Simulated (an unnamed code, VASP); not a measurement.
# Li2CoCl4: VASP beside the unnamed code, part 2 of 3

Wanted: the spread between two codes on one cell, functional and k mesh.

VASP 6.6.1 and the unnamed code.

So far. Step 2 (VASP: relaxation of cell and atoms, PBEsol): Experiment finds antiferromagnetic order in this phase (below 6.8 K, arxiv:2307.06899), so this ferromagnetic run describes another state. Oxides and halides of Co are often magnetic insulators, and a metal at this level, without U or exact exchange, may be an artefact.

### 3. The unnamed code: relaxation of cell and atoms, PBEsol

Level of this step: the unnamed code beside VASP: Kohn-Sham DFT, plane waves, PBEsol (unnamed code).

The unnamed code runs on its default PAW (the set named soft_2) files.

The same cell, functional, mesh and smearing now go to the unnamed code, which takes its cutoff from its data sets.

The input, input.yaml:

```yaml
crystal:
  lattice:
    - [3.61922174, -4.91556789, 0.0]
    - [3.61922174, 4.91556789, 0.0]
    - [0.0, 0.0, 3.58948008]
  atoms:
    - { symbol: Li, position: [0.5, 0.0, 0.5] }
    - { symbol: Li, position: [0.0, 0.5, 0.5] }
    - { symbol: Co, position: [0.0, 0.0, 0.0], spin: 2.0 }
    - { symbol: Cl, position: [0.77130017, 0.77130017, 0.5] }
    - { symbol: Cl, position: [0.7664696, 0.2335304, 0.0] }
    - { symbol: Cl, position: [0.22869983, 0.22869983, 0.5] }
    - { symbol: Cl, position: [0.2335304, 0.7664696, 0.0] }
hamiltonian:
  xc: pbesol
  pseudopotentials: { kind: paw }
magnetization:
  spin_polarized: true
kpoints:
  mp_grid: { grid: [4, 4, 6] }
scf:
  occupations: { method: fermi_dirac, width: 0.05 }
relax:
  f_tol: 0.01
  max_steps: 60
  cell: { stress_tol: 0.05 }
output:
  forces: true
  stress: true
```

The run is started by

```sh
dft run input.yaml --threads 4 --pin off --max-ram 9216MiB --backend cpu --events-out ev --progress --plain --runs-dir out
```

Numbers of over 12 decimals in the logs are rounded to 6 here.

Output:

```text
Engine: dft, aarch64-unknown-linux-gnu
Pseudopotentials: kind: paw
Pseudopotential: Li, paw, valence charge 3, recommended cutoff 420 eV (normal), Li.paw
Pseudopotential: Co, paw, valence charge 17, recommended cutoff 420 eV (normal), Co.paw
Pseudopotential: Cl, paw, valence charge 7, recommended cutoff 420 eV (normal), Cl.paw
Functional definition: PBEsol
  exchange = pbesol_x
  correlation = pbesol_c
Crystal: 7 atoms, lattice volume = 127.718 Å³
Basis set: ecut = 420 eV, 2451 PW (Γ), exchange–correlation on 90×90×48 points (8 copies of the dense FFT grid, shifted against one another)
Bands: 34, of which v1, the nominal top of the filled ones, is band 26 counted from 1 (25 counted from 0)
Symmetry: 8 space group operations
Space group: Cmmm (ITA 65), of the structure as read, at distance tolerance 5.0e-5 Å
Magnetic group: BNS 65.481 (UNI 579), of the structure as read, at distance tolerance 5.0e-5 Å
k-points: 28 of 96
Non-local potential: Li, projectors of the file, l = 0: 3, l = 1: 2, l = 2: 1
Non-local potential: Co, projectors of the file, l = 0: 3, l = 1: 2, l = 2: 3, l = 3: 1
Non-local potential: Cl, projectors of the file, l = 0: 2, l = 1: 2, l = 2: 2
PAW form: soft (Blöchl's): semilocal exchange-correlation on the pseudo side does not see the compensation charge
PAW frozen core: Co, regenerated for the run's functional, and the local potential with it (the file was generated under x = pbe(κ = 0.804, μ = 0.219515), c = pbe(β = 0.066725))
PAW frozen core: Cl, regenerated for the run's functional, and the local potential with it (the file was generated under x = pbe(κ = 0.804, μ = 0.219515), c = pbe(β = 0.066725))
PAW one-centre angular grid: Li, 110 points (default); XC on 64 Gauss nodes
PAW one-centre angular grid: Co, 590 points (default); XC on 64 Gauss nodes
PAW one-centre angular grid: Cl, 110 points (default); XC on 64 Gauss nodes
Initial density: superposition of atomic densities (chi_scale 0.1, normalization cell, long waves kept (reshape's long-wave potential 0.19 eV rms))
Starting moments: Σ|m| = 2 μB on 1 of 7 sites
Initial wavefunctions: pseudopotential atomic-orbital guess
Functional: x = pbesol(κ = 0.804, μ = 0.123457), c = pbesol(β = 0.046)
SCF iter   1: F=—  HF=-9754.385318 eV  |F-HF|=—  |Δ(HF+E_count)|=         —  Δρ=1.59e-1 (↑9.00e-2 ↓1.59e-1)  dr2=7.48e1  dr2_m=1.52e0  M=1.005 μB ∫|m|=1.160 μB  β_m=0.30  ethr=3.10e-3  ⟨swp⟩=7.9  Hψ=8782  notcnv=0  defer=4
Mixer restart at iter 1: flushing history
preconditioner: auto → Kerker (q_TF=auto, 2.341 Å⁻¹)  [metal: Δε(μ)=0.056 eV  Ē_g=11.184 eV  σ=0.050 eV  W_gap=0.26  n_scr=30 (ndim 8)  ℏωp=20.5 eV  f_vac=0.022  D(μ)=2.63/eV (n_scr^D=10)]
spin=Collinear: Kerker preconditioning applied to the charge; magnetization (m = ρ↑ − ρ↓) channel mixes plain (no charge-response kernel on spin).
SCF iter   2: F=—  HF=-9752.520358 eV  |F-HF|=—  |Δ(HF+E_count)|=    1.86e0  Δρ=3.54e-2 (↑2.17e-2 ↓3.54e-2)  dr2=8.26e0  dr2_m=2.09e-1  M=1.520 μB ∫|m|=1.614 μB  β_m=0.33  ethr=3.10e-3  ⟨swp⟩=3.5  Hψ=5221  notcnv=0  defer=149
SCF iter   3: F=—  HF=-9751.525018 eV  |F-HF|=—  |Δ(HF+E_count)|=   9.95e-1  Δρ=2.10e-2 (↑1.68e-2 ↓2.10e-2)  dr2=3.51e0  dr2_m=1.04e-1  M=1.499 μB ∫|m|=1.596 μB  β_m=0.52  ethr=3.10e-3  ⟨swp⟩=3.0  Hψ=3040  notcnv=0  defer=148
SCF iter   4: F=—  HF=-9750.700658 eV  |F-HF|=—  |Δ(HF+E_count)|=   8.24e-1  Δρ=1.62e-2 (↑1.62e-2 ↓1.32e-2)  dr2=7.23e-1  dr2_m=9.25e-3  M=1.446 μB ∫|m|=1.541 μB  β_m=0.76  ethr=3.10e-3  ⟨swp⟩=3.2  Hψ=3534  notcnv=0  defer=147
SCF iter   5: F=—  HF=-9750.840270 eV  |F-HF|=—  |Δ(HF+E_count)|=   1.40e-1  Δρ=6.24e-3 (↑6.24e-3 ↓3.27e-3)  dr2=9.48e-2  dr2_m=6.23e-3  M=1.433 μB ∫|m|=1.517 μB  β_m=0.79  ethr=1.42e-3  ⟨swp⟩=2.1  Hψ=4109  notcnv=0  defer=148
SCF iter   6: F=—  HF=-9751.124938 eV  |F-HF|=—  |Δ(HF+E_count)|=         —  Δρ=4.77e-2 (↑4.77e-2 ↓4.67e-2)  dr2=1.10e-1  dr2_m=2.49e0  M=2.830 μB ∫|m|=2.837 μB  β_m=1.00  ethr=1.86e-4  ⟨swp⟩=2.0  Hψ=2788  notcnv=0  defer=146
Mixer restart at iter 6: flushing history
SCF iter   7: F=—  HF=-9750.989954 eV  |F-HF|=—  |Δ(HF+E_count)|=         —  Δρ=1.33e-2 (↑8.40e-3 ↓1.33e-2)  dr2=8.43e-2  dr2_m=1.32e-1  M=2.999 μB ∫|m|=3.022 μB  β_m=0.79  ethr=9.80e-5  ⟨swp⟩=3.0  Hψ=3772  notcnv=0  defer=146
Mixer restart at iter 7: flushing history
SCF iter   8: F=—  HF=-9751.001844 eV  |F-HF|=—  |Δ(HF+E_count)|=   1.19e-2  Δρ=5.70e-3 (↑5.70e-3 ↓2.50e-3)  dr2=2.00e-2  dr2_m=1.32e-2  M=2.999 μB ∫|m|=3.027 μB  β_m=0.90  ethr=9.80e-5  ⟨swp⟩=2.8  Hψ=3659  notcnv=0  defer=148
SCF iter   9: F=—  HF=-9751.011553 eV  |F-HF|=—  |Δ(HF+E_count)|=   9.71e-3  Δρ=4.76e-3 (↑3.83e-3 ↓4.76e-3)  dr2=5.56e-2  dr2_m=8.18e-4  M=3.000 μB ∫|m|=3.032 μB  β_m=0.70  ethr=3.93e-5  ⟨swp⟩=2.1  Hψ=3677  notcnv=0  defer=150
SCF iter  10: F=—  HF=-9750.994167 eV  |F-HF|=—  |Δ(HF+E_count)|=   1.74e-2  Δρ=1.82e-3 (↑4.16e-4 ↓1.82e-3)  dr2=2.96e-3  dr2_m=8.77e-4  M=2.999 μB ∫|m|=3.031 μB  β_m=0.85  ethr=3.93e-5  ⟨swp⟩=2.0  Hψ=4029  notcnv=0  defer=150
SCF iter  11: F=—  HF=-9750.996313 eV  |F-HF|=—  |Δ(HF+E_count)|=   2.15e-3  Δρ=1.02e-3 (↑2.76e-4 ↓1.02e-3)  dr2=9.09e-4  dr2_m=2.87e-4  M=2.999 μB ∫|m|=3.032 μB  β_m=0.92  ethr=5.80e-6  ⟨swp⟩=2.0  Hψ=3483  notcnv=0  defer=150
[...]
SCF iter  16: F=—  HF=-9750.997856 eV  |F-HF|=—  |Δ(HF+E_count)|=   3.16e-6  Δρ=3.61e-5 (↑1.94e-5 ↓3.61e-5)  dr2=3.29e-6  dr2_m=2.58e-7  M=2.999 μB ∫|m|=3.034 μB  β_m=1.00  ethr=1.76e-8  ⟨swp⟩=2.0  Hψ=3279  notcnv=0  defer=150
SCF iter  17: F=—  HF=-9750.997856 eV  |F-HF|=—  |Δ(HF+E_count)|=   5.49e-7  Δρ=1.24e-5 (↑5.36e-6 ↓1.24e-5)  dr2=5.46e-7  dr2_m=3.81e-8  M=2.999 μB ∫|m|=3.034 μB  β_m=1.00  ethr=6.44e-9  ⟨swp⟩=2.0  Hψ=3287  notcnv=0  defer=150
SCF iter  18: F=—  HF=-9750.997857 eV  |F-HF|=—  |Δ(HF+E_count)|=   4.28e-7  Δρ=3.39e-6 (↑2.02e-6 ↓3.39e-6)  dr2=2.65e-8  dr2_m=2.65e-9  M=2.999 μB ∫|m|=3.034 μB  β_m=1.00  ethr=1.07e-9  ⟨swp⟩=2.0  Hψ=3304  notcnv=0  defer=150
SCF iter  19: F=-9750.997857 eV  HF=-9750.997857 eV  |F-HF|=6.55e-11  |Δ(HF+E_count)|=   1.43e-8  Δρ=1.90e-6 (↑3.95e-7 ↓1.90e-6)  dr2=2.03e-9  dr2_m=1.01e-9  M=2.999 μB ∫|m|=3.034 μB  ethr=5.19e-11  ⟨swp⟩=1.8  Hψ=5721  notcnv=0
SCF 1 converged in 19 iterations: F = -9750.997857 eV  dr2 = 2.03e-9
  greatest PAW one-centre occupation: 1.003 electrons in one spin orbital (limit 2), on the Co atom at site 2 (counted from 0), in its partial waves of l = 1
relax step   1: F+E_penalty+E_count = -9750.99785682 eV  Δ(F+E_penalty+E_count) = +0.000e0 eV  max|allowed force component| = 4.604e-1 eV/Å  Δτ_max = 0.0000 Å  P = +0.678 GPa  Ω = 127.718 Å³  (19 SCF iters, dr2 threshold 1.00e-7 eV, accepted)
[...]
relax step   2: F+E_penalty+E_count = -9751.02478333 eV  Δ(F+E_penalty+E_count) = -2.693e-2 eV  max|allowed force component| = 2.614e-1 eV/Å  Δτ_max = 0.0242 Å  P = +0.243 GPa  Ω = 127.335 Å³  energy of the carried Pulay correction = +4.827e-5 eV  (12 SCF iters, dr2 threshold 7.00e-7 eV, accepted)
[...]
relax step   3: F+E_penalty+E_count = -9751.05844346 eV  Δ(F+E_penalty+E_count) = -3.366e-2 eV  max|allowed force component| = 2.456e-2 eV/Å  Δτ_max = 0.0312 Å  P = +0.075 GPa  Ω = 126.569 Å³  energy of the carried Pulay correction = +1.455e-4 eV  (10 SCF iters, dr2 threshold 7.00e-7 eV, accepted)
[...]
relax step   4: F+E_penalty+E_count = -9751.06111188 eV  Δ(F+E_penalty+E_count) = -2.668e-3 eV  max|allowed force component| = 7.087e-3 eV/Å  Δτ_max = 0.0069 Å  P = +0.006 GPa  Ω = 126.711 Å³  energy of the carried Pulay correction = +1.274e-4 eV  (10 SCF iters, dr2 threshold 6.34e-7 eV, accepted)
[...]
relax step   5: F+E_penalty+E_count = -9751.06123092 eV  Δ(F+E_penalty+E_count) = -1.190e-4 eV  max|allowed force component| = 4.317e-3 eV/Å  Δτ_max = 0.0043 Å  P = -0.011 GPa  Ω = 126.750 Å³  energy of the carried Pulay correction = +1.225e-4 eV  (14 SCF iters, accepted)
[...]
relax step   6: F+E_penalty+E_count = -9751.06125312 eV  Δ(F+E_penalty+E_count) = -2.220e-5 eV  max|allowed force component| = 4.373e-3 eV/Å  Δτ_max = 0.0000 Å  P = -0.007 GPa  Ω = 126.750 Å³  stress off target by 2.18e-2 GPa  SCF on the basis re-selected at this cell (its energy is not comparable with the rows above)  (10 SCF iters)
basis re-selected at this cell: Δ(F+E_penalty+E_count) = -2.220e-5 eV, ΔP = +0.004 GPa vs the last step (what re-selecting the basis moved, of the pressure what is left beyond the Pulay correction that the steps carried, after the strain that the cell walked since its last selection, with what the two solves' SCF thresholds leave and, on support functions, any second-order correction that the steps lacked; it is no m [...]
SCF converged after 10 iterations
Magnetization: 2.9999 μB (27.0000 up, 24.0000 down)
Absolute magnetization: 3.0369 μB (∫|ρ↑−ρ↓|, with the PAW one-centre terms)
Spin contamination: 0.0088 ħ² per cell (⟨S²⟩ above its minimum at these occupations)
Per-site moments (μB) at R_I (Å): [(0.00068543, 1.032163), (0.00068543, 1.032163), (2.461762, 0.988695), (0.130499, 0.988695), (0.061429, 0.996701), (0.130499, 0.988695), (0.061429, 0.996701)]
Free energy (F): -9751.061253 eV
Harris-Foulkes:  -9751.061253 eV  (|F-HF|=0.00e0)
Internal energy: -9751.013409 eV  (E = F + TS)
E sigma→0 (E₀):  -9751.037331 eV
Entropy (-TS):   -0.047844 eV (-6.835 meV/atom)
Fermi energy:    4.736465 eV
--- Per-component energies (eV) ---
  E_band       = -692.114476
  E_kinetic    = 1133.068877
  E_local      = -6393.160944  (includes V_loc(G=0)·N_el)
  E_nonlocal   = 515.942616
  E_hartree    = 2634.964366
  E_xc         = -599.948379
  E_vxc        = -713.734403  (∫ρ·V_xc dr)
  E_paw        = -4092.648784  (= ΣΔE_a)
  E_vpaw       = -504.159743  (= ΣTr[D̂ρ^β])
  E_aug_tail   = 0.000462  (compensation charges beyond the density's cutoff)
  E_ewald      = -2949.733769
  E_core_change = 0.502148  (= ΣΔE_core)
  E_smearing   = -0.047844  (= −TS)
  E_closure    = -0.000000  (closes the sum)
  Σ components = -9751.061253   (vs F -9751.061253, Δ=0.00e0)
--- Forces (eV/Å), atoms counted from 1 ---
  atom   1  Li     0.00000000     0.00000000     0.00000000
  atom   2  Li    -0.00000000     0.00000000     0.00000000
  atom   3  Co     0.00000000     0.00000000     0.00000000
  atom   4  Cl     0.00006928     0.00000000     0.00000000
  atom   5  Cl     0.00000000    -0.00437343     0.00000000
  atom   6  Cl    -0.00006928    -0.00000000    -0.00000000
  atom   7  Cl     0.00000000     0.00437343    -0.00000000
  max |Σ_I F_I| component: 0.00e0 eV/Å
--- Stress (GPa, compression-positive) ---
       -0.021799       0.000000       0.000000
        0.000000       0.002223      -0.000000
        0.000000      -0.000000      -0.002033
  P = ⅓ Tr σ = -0.0072 GPa (-0.072 kbar)
--- Relaxed structure (5 steps of the walk, 5 accepted, 1 SCFs on fresh bases) ---
  F+E_penalty+E_count = -9751.06125312 eV   max|allowed force component| = 4.373e-3 eV/Å   (the final SCF, on the basis selected at the relaxed cell)
  cell:  # Å, volume = 126.7496 Å³
    - [3.591167, -5.075656, 7.860019125537973e-18]
    - [3.591167, 5.075656, 7.860019125537976e-18]
    - [7.79542788653164e-18, 0, 3.476874]
  atoms:
    - { symbol: Li, position: [0.5, -2.8298256300851655e-17, 0.5] }
    - { symbol: Li, position: [-2.8298256300851655e-17, 0.5, 0.5] }
    - { symbol: Co, position: [0, 0, 0] }
    - { symbol: Cl, position: [0.770263, 0.770263, 0.5] }
    - { symbol: Cl, position: [0.761977, 0.238023, 0] }
    - { symbol: Cl, position: [0.229737, 0.229737, 0.5] }
    - { symbol: Cl, position: [0.238023, 0.761977, 0] }
```

The job ended after 39 s (4 threads of Arm Neoverse V1, shared host; peak memory 0.59 GiB).

### 4. Comparison

Known differences besides the potentials themselves: both relaxations stop at a tolerance, which leaves soft axes loose, and VASP keeps its plane-wave basis; the data sets hold 51 valence electrons in the unnamed code (default PAW (the set named soft_2) files) and 43 in VASP; the cutoff is 420 eV in the unnamed code and 700 eV in VASP; the unnamed code makes its cores anew for this functional, VASP keeps those of its PBE data sets; the unnamed code adds a Pulay correction to the stress that steers its cell, VASP none; site moments are counted in spheres of each program's own size. Total energies have different zeros and are not compared.

Compared:

| quantity | unnamed code | VASP | difference |
| --- | --- | --- | --- |
| volume (Å³) | 126.75 | 126.63 | +0.09 % |
| edge a after relaxation, in the typed setting (Å) | 6.218 | 6.209 | +0.14 % |
| edge c after relaxation, in the typed setting (Å) | 3.477 | 3.479 | -0.07 % |
| total moment (μB) | 3.00 | 3.00 | 0.00 |
| moment on Co3 (μB) | 2.46 | 2.47 | -0.01 |
| moment on Cl4 (μB) | 0.13 | 0.13 | 0.00 |
| moment on Cl6 (μB) | 0.13 | 0.13 | 0.00 |
| moment on Cl5 (μB) | 0.06 | 0.06 | 0.00 |
| moment on Cl7 (μB) | 0.06 | 0.06 | 0.00 |

The walks stopped with -0.01 GPa left in the unnamed code and -0.04 GPa in VASP; each walk ends within a tolerance, so the volume difference is uncertain by about these residues over the bulk modulus, most in soft cells.

### 5. VASP: relaxation of cell and atoms, BLYP with D3(BJ)

The relaxed volume is the usual yardstick between codes: its relative difference is about their pressure difference at one cell divided by the bulk modulus.

The input, INCAR:

```
SYSTEM = Li2CoCl4
PREC = Accurate
ENCUT = 700
EDIFF = 1E-06
NELM = 100
ISMEAR = -1
SIGMA = 0.05
LREAL = .FALSE.
ALGO = Normal
GGA = B5
ALDAX = 1
AGGAX = 1
AGGAC = 1
ALDAC = 0
IVDW = 12
VDW_S6 = 1
VDW_S8 = 2.6996
VDW_A1 = 0.4298
VDW_A2 = 4.2359
NBANDS = 34
ISPIN = 2
MAGMOM = 0 0 2 0 0 0 0
LASPH = .TRUE.
LMAXMIX = 4
LORBIT = 11
LWAVE = .FALSE.
LCHARG = .FALSE.
KPAR = 8
IBRION = 2
NSW = 60
ISIF = 3
EDIFFG = -0.01
```

The input, POSCAR:

```
Li2CoCl4
1.0
    3.6192217400     -4.9155678900      0.0000000000
    3.6192217400      4.9155678900      0.0000000000
    0.0000000000      0.0000000000      3.5894800800
Li Co Cl
2 1 4
Direct
    0.5000000000      0.0000000000      0.5000000000
    0.0000000000      0.5000000000      0.5000000000
    0.0000000000      0.0000000000      0.0000000000
    0.7713001700      0.7713001700      0.5000000000
    0.7664696000      0.2335304000      0.0000000000
    0.2286998300      0.2286998300      0.5000000000
    0.2335304000      0.7664696000      0.0000000000
```

The input, KPOINTS:

```
Automatic mesh
0
Gamma
4 4 6
0 0 0
```

Potentials, in the order of the species: Li_sv, Co and Cl (PBE family, release 64).

The run is started by

```sh
mpirun -np 8 vasp_std
```

Output:

```text
[banner, memory and clock lines left out]
running    8 mpi-ranks, on    1 nodes
[...]
[... a notice as in an earlier step ...]

 [... a notice as in an earlier step ...]

 LDA part: xc-table for (Slater(with rela. corr.)+VWN5), standard interpolation
 POSCAR, INCAR and KPOINTS ok, starting setup
[...]
entering main loop
       N       E                     dE             d eps       ncg     rms          rms(c)
DAV:   1     0.421743939053E+03    0.42174E+03   -0.21135E+04  3808   0.152E+03
DAV:   2     0.297487182533E+02   -0.39200E+03   -0.36345E+03  4168   0.348E+02
DAV:   3    -0.207431957965E+02   -0.50492E+02   -0.49666E+02  4670   0.127E+02
DAV:   4    -0.263623628968E+02   -0.56192E+01   -0.55824E+01  6952   0.298E+01
[...]
DAV:  15    -0.249768262442E+02    0.10173E-04   -0.15829E-04  5862   0.619E-02    0.295E-02
DAV:  16    -0.249768267189E+02   -0.47470E-06   -0.30979E-05  5520   0.722E-02    0.849E-03
DAV:  17    -0.249768273680E+02   -0.64905E-06   -0.66914E-06  5112   0.168E-02
   1 F= -.28299618E+02 E0= -.28297177E+02  d E =-.282996E+02  mag=     2.9995
[... from here on, the cycles between the ionic steps are left out ...]
  21 F= -.28579804E+02 E0= -.28577353E+02  d E =-.102476E-03  mag=     3.0000
  22 F= -.28580000E+02 E0= -.28577541E+02  d E =-.298981E-03  mag=     3.0000
  23 F= -.28579881E+02 E0= -.28577408E+02  d E =-.179362E-03  mag=     3.0000
  24 F= -.28580030E+02 E0= -.28577565E+02  d E =-.329319E-03  mag=     3.0000
  25 F= -.28580038E+02 E0= -.28577572E+02  d E =-.336900E-03  mag=     3.0000
  26 F= -.28580036E+02 E0= -.28577573E+02  d E =-.334858E-03  mag=     3.0000
  27 F= -.28580034E+02 E0= -.28577570E+02  d E =-.332440E-03  mag=     3.0000
  28 F= -.28580056E+02 E0= -.28577593E+02  d E =-.227465E-04  mag=     3.0000
  29 F= -.28580059E+02 E0= -.28577597E+02  d E =-.254054E-04  mag=     3.0000
  30 F= -.28580067E+02 E0= -.28577606E+02  d E =-.802137E-05  mag=     3.0000
  31 F= -.28580085E+02 E0= -.28577634E+02  d E =-.263274E-04  mag=     3.0000
  32 F= -.28580102E+02 E0= -.28577666E+02  d E =-.432971E-04  mag=     3.0000
[...]
reached required accuracy - stopping structural energy minimisation
```

[end of part 2 of 3]

[Lines on the potential files, build, host, timing and source positions are cut from VASP's logs without a mark.]

[Logs are printed without paths, hosts, clocks, repeated set-up lines and the standing remarks that a program may print on its own settings, such as how far it seeks lower states.]

[Hosts, paths, dates, database ids (printed as entryN), source tags and the programs' standing remarks are cut or masked in the printed files.]
